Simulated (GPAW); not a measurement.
# CsSnBr3 (Pm-3m) in GPAW: a series of runs, part 2 of 2

GPAW 26.7.0.

## Step 3: One-shot levels of the hybrid HSE06, PBE

The input, run.py:

```python
import numpy as np
from ase.dft.bandgap import bandgap
from ase.io import read, write
from ase.units import GPa
from gpaw import GPAW, PW
from gpaw.hybrids import NonSelfConsistentHybridXCCalculator
from gpaw.hybrids.energy import non_self_consistent_energy

atoms = read('CsSnBr3.cif')

calc = GPAW(mode=PW(500),
            xc='PBE',
            kpts={'size': (2, 2, 2), 'gamma': True},
            occupations={'name': 'fermi-dirac', 'width': 0.05},
            nbands=39,
            convergence={'density': 1e-05, 'energy': 1e-05, 'bands': 35, 'eigenstates': 1e-07},
            symmetry={'point_group': False},
            maxiter=150,
            txt='gpaw.txt')
atoms.calc = calc
energy = atoms.get_potential_energy()
forces = atoms.get_forces()
stress = atoms.get_stress()
calc.write('gs.gpw')
write('result.traj', atoms)
print(f'Energy: {energy:.6f} eV')
print('Forces (eV/A):')
print(forces.round(4))
print('Stress (GPa):', (stress / GPa).round(3))
print('Fermi level:', round(calc.get_fermi_level(), 4), 'eV')
print(f'Gap: {bandgap(calc)[0]:.4f} eV, direct: {bandgap(calc, direct=True)[0]:.4f} eV')

for xc in ['HSE06', 'HSE03', 'YS-PBE0']:
    e = non_self_consistent_energy(calc, xc).sum()
    print(f'{xc} energy on these orbitals: {e:.6f} eV')
    nsc = NonSelfConsistentHybridXCCalculator.from_dft_calculation(
        calc.dft, xc, log=f'levels-{xc}.txt')
    dft_skn, hyb_skn = nsc.calculate(calc.dft.ibzwfs, 0, 35)
    np.savetxt(f'levels-{xc}.dat', hyb_skn.reshape((-1, hyb_skn.shape[-1])), fmt='%.4f')
```

The input, CsSnBr3.cif:

```cif
data_CsSnBr3
_cell_length_a 5.83900561
_cell_length_b 5.83900561
_cell_length_c 5.83900561
_cell_angle_alpha 90.00000000
_cell_angle_beta 90.00000000
_cell_angle_gamma 90.00000000
_space_group_name_H-M_alt 'P1'
_space_group_name_Hall 'P 1'
_space_group_IT_number 1
loop_
_space_group_symop_operation_xyz
'x,y,z'
loop_
_atom_site_label
_atom_site_type_symbol
_atom_site_symmetry_multiplicity
_atom_site_Wyckoff_symbol
_atom_site_fract_x
_atom_site_fract_y
_atom_site_fract_z
_atom_site_occupancy
Cs1 Cs 1 a 0.0000000000 0.0000000000 0.0000000000 1
Sn1 Sn 1 a 0.5000000000 0.5000000000 0.5000000000 1
Br1 Br 1 a 0.0000000000 0.5000000000 0.5000000000 1
Br2 Br 1 a 0.5000000000 0.5000000000 0.0000000000 1
Br3 Br 1 a 0.5000000000 0.0000000000 0.5000000000 1
```

Potentials or basis: GPAW PAW data sets (gpaw-data 1.2.1), pw.

Command:

```console
$ OMP_NUM_THREADS=1 python run.py
```

gpaw.txt:

```text
__  _  _
 | _ |_)|_||  |
 |__||  | ||/\| - 26.7.0

Input parameters:
  mode=PW(ecut=500.0),
  convergence={'density': 1e-05, 'energy': 1e-05, 'bands': 35, 'eigenstates': 1e-07},
  kpts=MonkhorstPack(size=(2, 2, 2), gamma=True),
  maxiter=150,
  nbands=39,
  occupations=Occupations(name='fermi-dirac', width=0.05),
  symmetry=Symmetry(point_group=False),
  xc=XC(name='PBE')

Diagonalizing LCAO Hamiltonian
Converting LCAO to pw mode
     .-------------.
    /|             |
   / |             |
  /  |             |
 *   |             |
 | Br|    Sn       |
 |   |             |
 |   .--Br---------.
 |  /             /
 | /      Br     /
 |/             /
 Cs------------*

Atoms  # Å, Bohr magnetons
|   | symbol |        x |        y |        z |    initial magnetic moments |
|---|--------|----------|----------|----------|-----------------------------|
| 0 |     Cs | 0.000000 | 0.000000 | 0.000000 | ( 0.0000,  0.0000,  0.0000) |
| 1 |     Sn | 2.919503 | 2.919503 | 2.919503 | ( 0.0000,  0.0000,  0.0000) |
[... 199 lines left out ...]
  Xc:              -16.252196
  Entropy:          -0.003180
  Spinorbit:         0.000000
  ----------------------------
  Free energy:     -15.109735
  Extrapolated:    -15.108145

dipole moment: (-56.042274, -56.042274, -56.042274)  # |e|*Ang

Fermi level: 3.534
Eigenvalues  # (at kpt = [0.000, 0.000, 0.000])
| band index |      eig [eV] | occ [0-2] |
|------------|---------------|-----------|
|          0 |       -19.020 |     2.000 |
|        ... |               |           |
|         14 |        -1.858 |     2.000 |
|         15 |        -1.858 |     2.000 |
|         16 |         0.418 |     2.000 |
|         17 |         0.418 |     2.000 |
|         18 |         0.418 |     2.000 |
|         19 |         0.548 |     2.000 |
[... 8 lines left out ...]
|         28 |         8.215 |     0.000 |
|         29 |         8.215 |     0.000 |
|        ... |               |           |
|         38 |        12.482 |     0.000 |

Gap: 0.426 eV
Transition (v -> c):
  (s=0, k=7, n=21, [0.50, 0.50, 0.50]) -> (s=0, k=7, n=22, [0.50, 0.50, 0.50])
No difference between direct/indirect transitions

Forces  # eV/Ang
|        x |        y |        z |
|----------|----------|----------|
|  0.00000 |  0.00000 | -0.00000 |  # Cs   0
| -0.00000 |  0.00000 |  0.00000 |  # Sn   1
|  0.00000 | -0.00000 |  0.00000 |  # Br   2
| -0.00000 | -0.00000 | -0.00000 |  # Br   3
| -0.00000 |  0.00000 |  0.00000 |  # Br   4

Stress tensor  # eV/Ang^3
|         x |         y |         z |
|-----------|-----------|-----------|
| -0.013054 | -0.000000 | -0.000000 |
| -0.000000 | -0.013054 |  0.000000 |
| -0.000000 |  0.000000 | -0.013054 |

# Writing to gs.gpw (mode='')
```

stdout:

```text
Energy: -15.108145 eV
Forces (eV/A):
[[ 0.  0. -0.]
 [-0.  0.  0.]
 [ 0. -0.  0.]
 [-0. -0. -0.]
 [-0.  0.  0.]]
Stress (GPa): [-2.092 -2.092 -2.092  0.    -0.    -0.   ]
Fermi level: 3.5344 eV
Gap: 0.4256 eV, direct: 0.4256 eV
IBZ(<points: 8, symmetries: 1>)
Occupied bands: 25
DFT energy: -15.108144825139435 eV
minus DFT-XC energy: 16.252196289071424 eV
Core-core contribution:          -4066.504
Valence-core contribution:         -72.605
Valence-valence contribution:      -91.817
HSE06 energy on these orbitals: -91.581967 eV
IBZ(<points: 8, symmetries: 1>)
Occupied bands: 25
DFT energy: -15.108144825139435 eV
minus DFT-XC energy: 16.252196289071424 eV
Core-core contribution:          -4066.504
Valence-core contribution:         -72.605
Valence-valence contribution:      -92.463
HSE03 energy on these orbitals: -153.835034 eV
IBZ(<points: 8, symmetries: 1>)
Occupied bands: 25
DFT energy: -15.108144825139435 eV
minus DFT-XC energy: 16.252196289071424 eV
Core-core contribution:          -4066.504
Valence-core contribution:         -72.605
Valence-valence contribution:      -90.442
YS-PBE0 energy on these orbitals: -2801.063011 eV
```

levels-HSE06.txt:

```text
IBZ(<points: 8, symmetries: 1>)
Occupied bands: 25
Calculating eigenvalues:
  k-points: 8
  Bands: 0-34 (inclusive)
HSE06-eigenvalue shifts:
  min: -2.366 eV
  ave: -0.749 eV
  max: 0.613 eV
```

It took 5 min on 1 thread of Arm Neoverse V2, shared host; peak memory 0.44 GiB.

What came out:

```yaml
Free_energy: -15.1097 eV
Pressure: 2.1 GPa
Band_gap_on_the_k_mesh: 0.43 eV, direct
Band_gap_of_the_one-shot_hybrid: 1.04 eV
Direct_band_gap_of_the_one-shot_hybrid: 1.04 eV
```

Levels at points of the mesh, in eV from the valence-band top:
| k point | band 19 | band 20 | band 21 | band 22 | band 23 | band 24 | band 25 | band 26 |
| --- | --- | --- | --- | --- | --- | --- | --- | --- |
| (0.00, 0.00, 0.00) | -2.93 | -2.80 | -2.80 | -2.80 | 2.28 | 3.32 | 3.32 | 3.95 |
| (0.00, 0.00, 0.50) | -3.07 | -2.92 | -2.92 | -1.97 | 1.41 | 3.72 | 4.32 | 4.32 |
| (0.00, 0.50, 0.00) | -3.07 | -2.92 | -2.92 | -1.97 | 1.41 | 3.72 | 4.32 | 4.32 |
| (0.00, 0.50, 0.50) | -3.19 | -3.19 | -2.44 | -0.96 | 0.95 | 0.95 | 3.90 | 4.42 |
| (0.50, 0.00, 0.00) | -3.07 | -2.92 | -2.92 | -1.97 | 1.41 | 3.72 | 4.32 | 4.32 |
| (0.50, 0.00, 0.50) | -3.19 | -3.19 | -2.44 | -0.96 | 0.95 | 0.95 | 3.90 | 4.42 |
| (0.50, 0.50, 0.00) | -3.19 | -3.19 | -2.44 | -0.96 | 0.95 | 0.95 | 3.90 | 4.42 |
| (0.50, 0.50, 0.50) | -2.43 | -2.43 | -2.43 | 0.00 | 0.43 | 0.43 | 0.43 | 3.76 |

Band gaps from one-shot exact exchange on these states (eV): hse06 1.04, hse03 1.11, ys_pbe0 1.79

Caveat: the k mesh is coarse (spacing up to 0.54 Å⁻¹), so the values aren't converged; the cutoff is short for stress and forces, so pressures can be off by a GPa or more; energy and the plain gap are those of the semilocal run; the hybrids' values are one shot on its orbitals and mesh; spin-orbit coupling is left out, which moves the levels of the heavy elements.

## Step 4: Equation of state, PBE

The input, run.py:

```python
from ase.eos import EquationOfState
from ase.io import Trajectory, read
from ase.units import GPa
from gpaw import GPAW, PW, setup_paths

setup_paths.insert(0, '.')

atoms = read('POSCAR')

traj = Trajectory('eos.traj', 'w')
volumes, energies = [], []
for x in [0.94, 0.96, 0.98, 1.0, 1.02, 1.04, 1.06]:
    a = atoms.copy()
    a.set_cell(atoms.cell * x**(1 / 3), scale_atoms=True)
    calc = GPAW(mode=PW(600),
                xc='PBE',
                kpts={'size': (4, 4, 4), 'gamma': True},
                occupations={'name': 'fermi-dirac', 'width': 0.05},
                nbands=37,
                convergence={'density': 1e-05, 'energy': 1e-05},
                maxiter=150,
                txt=f'eos-{x:.2f}.txt')
    a.calc = calc
    energies.append(a.get_potential_energy(force_consistent=True))
    volumes.append(a.get_volume())
    p = -a.get_stress()[:3].mean() / GPa
    calc.write(f'eos-{x:.2f}.gpw')
    traj.write(a)
    print(f'{x:.2f} {volumes[-1]:10.4f} A^3 {energies[-1]:14.6f} eV {p:9.3f} GPa', flush=True)

v0, e0, B = EquationOfState(volumes, energies, eos='birchmurnaghan').fit()
print(f'V0 = {v0:.4f} A^3, E0 = {e0:.6f} eV, B0 = {B / GPa:.2f} GPa')
```

The input, POSCAR:

```
CsSnBr3
1.0
    5.8390056100      0.0000000000      0.0000000000
    0.0000000000      5.8390056100      0.0000000000
    0.0000000000      0.0000000000      5.8390056100
Cs Sn Br
1 1 3
Direct
    0.0000000000      0.0000000000      0.0000000000
    0.5000000000      0.5000000000      0.5000000000
    0.0000000000      0.5000000000      0.5000000000
    0.5000000000      0.5000000000      0.0000000000
    0.5000000000      0.0000000000      0.5000000000
```

Potentials or basis: PAW data sets generated in the run's folder for this functional, pw.

Command:

```console
$ gpaw-setup -f PBE Br Cs Sn
$ OMP_NUM_THREADS=1 python run.py
```

Run time: 4.4 min. Hardware: 1 thread of Arm Neoverse V2, shared host; peak memory 0.52 GiB.

It converged, with:

| Item | Value |
| --- | --- |
| Equilibrium volume | 41.26 Å³/atom |
| Bulk modulus | 19.5 GPa |
| Pressure derivative of the bulk modulus | 4.1 (rough: it moves with the points fitted) |

Energy against volume, from the lowest point:
| volume (Å³/atom) | energy (meV/atom) |
| --- | --- |
| 37.426 | 25.64 |
| 38.222 | 15.53 |
| 39.019 | 8.13 |
| 39.815 | 3.24 |
| 40.611 | 0.61 |
| 41.408 | 0.00 |
| 42.204 | 1.22 |

The run has no spin-orbit coupling, so splittings on Cs are missing.

## Step 5: The runs side by side

| task | level | potentials or basis | k mesh | cutoff (eV) | eigensolver | hybrids on these orbitals | symmetry | oneshot functional | mesh quality | V0 of scaled cells (Å³/atom) | B0 (GPa) |
| --- | --- | --- | --- | --- | --- | --- | --- | --- | --- | --- | --- |
| equation of state | BLYP+D3(BJ) | PAW data sets generated in the run's folder for this functional, pw | 4 × 4 × 4 | 600 | davidson | - | - | - | not flagged | 40.17 | 22 |
| one-shot levels of the hybrid HSE06 | PBE | GPAW PAW data sets (gpaw-data 1.2.1), pw | 2 × 2 × 2 | 500 | - | ["HSE06", "HSE03", "YS-PBE0"] | point_group=False | HSE06 | coarse | - | - |
| equation of state | PBE | PAW data sets generated in the run's folder for this functional, pw | 4 × 4 × 4 | 600 | - | - | - | - | not flagged | 41.26 | 20 |

Alike in all rows: no spin polarisation; cell as given; smearing fermi-dirac 0.05 eV.

Caveats: some runs use coarse meshes; the cutoff is short for stress and forces, so pressures can be off by a GPa or more (some runs); energy and the plain gap are those of the semilocal run (some runs); the hybrids' values are one shot on its orbitals and mesh (some runs); spin-orbit coupling is left out, which moves the levels of the heavy elements (some runs).

Total energies depend on the potentials used, so only differences within one code and one set of settings carry meaning.
